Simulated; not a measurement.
Trial inputs on LiAlO2

The reference input for the program (plane-wave DFT with PAW):

```yaml
crystal:
  lattice:
    - [1.3966158926, 0.8063365616, 4.7056699068]
    - [-1.3966158926, 0.8063365616, 4.7056699068]
    - [0.0, -1.6126731231, 4.7056699068]
  atoms:
    - { symbol: Li, position: [0.0, 0.0, 0.0] }
    - { symbol: Al, position: [0.5, 0.5, 0.5] }
    - { symbol: O, position: [0.23860672, 0.23860672, 0.23860672] }
    - { symbol: O, position: [0.76139328, 0.76139328, 0.76139328] }
basis:
  ecutwfc: 420
kpoints:
  mp_grid: { grid: [6, 6, 6] }
hamiltonian:
  xc: pbe
scf:
  occupations: { method: gaussian, width: 0.1 }
output:
  forces: true
  stress: true
  eigenvalues: true
```

Command:

```bash
dft run input.yaml --threads 1 --pin off --max-ram 1331MiB --backend cpu --events-out ev --progress --plain --runs-dir out
```

The run converges in 6 SCF iterations on 32 irreducible k-points: pressure 7.19 GPa, largest force 0.313 eV/Å, gap on the sampled k-points 6.67 eV.

These settings were drawn at random to show what each does; none of the numbers is a converged property of the crystal. Each trial's input is given as a difference from the reference's; energies are extrapolated to zero smearing where there is one, and pressure is positive in compression.

Trial 1:

```diff
 crystal:
+  symmetry: { tolerance: 0.001 }
 basis:
-  ecutwfc: 420
+  ecutwfc: 300
 kpoints:
-  mp_grid: { grid: [6, 6, 6] }
+  mp_grid: { kspacing: 0.44 }
```

The run converges in 6 SCF iterations on 32 irreducible k-points: energy 225 meV per atom above the reference, pressure 5.58 GPa, largest force 0.140 eV/Å, gap on the sampled k-points 6.63 eV. It warns that the cutoff lies under the recommended one, 420 eV for these potentials.

Trial 2:

```diff
 hamiltonian:
+  hubbard: { sites: [{ species: O, l: p, u_eff: 4.3 }] }
 scf:
-  occupations: { method: gaussian, width: 0.1 }
+  occupations: { method: tetrahedron }
```

The run converges in 7 SCF iterations on 32 irreducible k-points: pressure 1.44 GPa, largest force 0.216 eV/Å, gap on the sampled k-points 8.05 eV. It warns that the printed bands weren't solved further after the SCF; that forces and stress under tetrahedra may miss the energy's slope. Under a U the state reached may not be the lowest.

Trial 3:

```diff
 basis:
+  ecutrho_ratio: 5
 hamiltonian:
-  xc: pbe
+  xc: gga
 scf:
+  max_iter: 87
```

The program refuses the input:

```text
Error: YAML parse error: error: line 17 column 7: hamiltonian.xc: unknown variant `gga`, expected one of `lda`, `lda-pw`, `pw92`, `pbe`, `pbesol`, `rpbe`, `revpbe`, `blyp`, `pbe0`, `revpbe0`, `b3lyp`, `b3lyp5`, `hse06`, `wpbeh`, `hiss`, `lc_wpbe`, `cam_b3lyp`, `hf`, `r2scan` …
```

Next try, with these keys changed back:

```diff
 hamiltonian:
-  xc: gga
+  xc: pbe
```

The run converges in 6 SCF iterations on 32 irreducible k-points: the reference's energy to 0.01 meV per atom, pressure 7.19 GPa, largest force 0.313 eV/Å, gap on the sampled k-points 6.67 eV.

Trial 4:

```diff
 basis:
-  ecutwfc: 420
+  ecutwfc: 330
 kpoints:
-  mp_grid: { grid: [6, 6, 6] }
+  mp_grid: { grid: [3, 3, 3], shift: [0.42, 0.02, 0.0] }
 hamiltonian:
+  dispersion: d4
 scf:
+  n_extra_bands: 20
+  mixing: { algorithm: anderson, beta: 0.16, ndim: 2, q_tf: 1.1 }
+  initial_density: { chi_scale: 0, normalization: atom }
+  convergence: { dr2_threshold: "1e-10 eV" }
+  max_iter: 56
```

The run converges in 25 SCF iterations on 27 irreducible k-points: pressure 2.58 GPa, largest force 0.262 eV/Å, gap on the sampled k-points 7.52 eV. It warns that the cutoff lies under the recommended one, 420 eV for these potentials; that the mesh lowers the symmetry.

Trial 5 (volume scaled):

```diff
 crystal:
   lattice:
-    - [1.3966158926, 0.8063365616, 4.7056699068]
-    - [-1.3966158926, 0.8063365616, 4.7056699068]
-    - [0.0, -1.6126731231, 4.7056699068]
+    - [1.405865274, 0.8116766944, 4.7368341919]
+    - [-1.405865274, 0.8116766944, 4.7368341919]
+    - [0.0, -1.6233533888, 4.7368341919]
 basis:
+  precision: f64
 hamiltonian:
+  dispersion: none
 scf:
+  max_iter: 80
+  convergence: { dr2_threshold: "1e-11 eV" }
```

The run converges in 7 SCF iterations on 32 irreducible k-points: pressure 3.25 GPa, largest force 0.131 eV/Å, gap on the sampled k-points 6.43 eV.

Trial 6:

```diff
 hamiltonian:
-  xc: pbe
+  xc: pbesol
 scf:
+  algorithm: density_mixing
+  max_iter: 78
```

The run converges in 6 SCF iterations on 32 irreducible k-points: pressure 2.45 GPa, largest force 0.180 eV/Å, gap on the sampled k-points 6.57 eV.

Trial 7:

```diff
 basis:
-  ecutwfc: 420
+  ecutwfc: 240
 kpoints:
-  mp_grid: { grid: [6, 6, 6] }
+  mp_grid: { kspacing: 0.56 }
 hamiltonian:
-  xc: pbe
+  xc: blyp
 scf:
-  occupations: { method: gaussian, width: 0.1 }
+  occupations: { method: fixed, width: 0.1 }
+  n_extra_bands: 5
+  max_iter: 67
```

The run converges in 7 SCF iterations on 19 irreducible k-points: pressure 14.19 GPa (unreliable at so low a cutoff), largest force 1.009 eV/Å (unreliable too), gap on the sampled k-points 6.46 eV. It warns that the cutoff lies under the recommended one, 420 eV for these potentials; that the smearing width isn't read. Forces of BLYP on these PAW sets can be off by 10 %.

Trial 8:

```diff
 kpoints:
-  mp_grid: { grid: [6, 6, 6] }
+  mp_grid: { grid: [2, 5, 2], shift: [0, 0, 0.5] }
 scf:
+  mixing: { ndim: 1 }
+  initial_density: { chi_scale: 0, normalization: atom }
+  max_iter: 70
```

The run converges in 18 SCF iterations on 10 irreducible k-points: energy 79.8 meV per atom below the reference, pressure 6.15 GPa, largest force 0.506 eV/Å, gap on the sampled k-points 8.48 eV. It warns that the mesh lowers the symmetry.

Trial 9:

```diff
-basis:
-  ecutwfc: 420
+basis: {}
 hamiltonian:
+  pseudopotentials: { kind: nc }
 scf:
-  occupations: { method: gaussian, width: 0.1 }
+  occupations: { method: fixed }
+  eigensolver: { mixed_precision: false }
+  max_iter: 91
```

The run converges in 7 SCF iterations on 32 irreducible k-points: at 1240 eV, the cutoff that these potentials take when none is typed, pressure 6.92 GPa, largest force 0.295 eV/Å, gap on the sampled k-points 6.68 eV.

Wall time of the runs with 4 atoms in the input, where recorded: BLYP single point, 1.9 s; PBE single point (6 runs), 2.1 to 7.4 s each; PBEsol single point, 3 s; PBE+U single point, 5.5 s; PBE+D4 single point, 7 s. They ran on one thread (processor not recorded). Each time covers all that its run computed. The program was a development build.
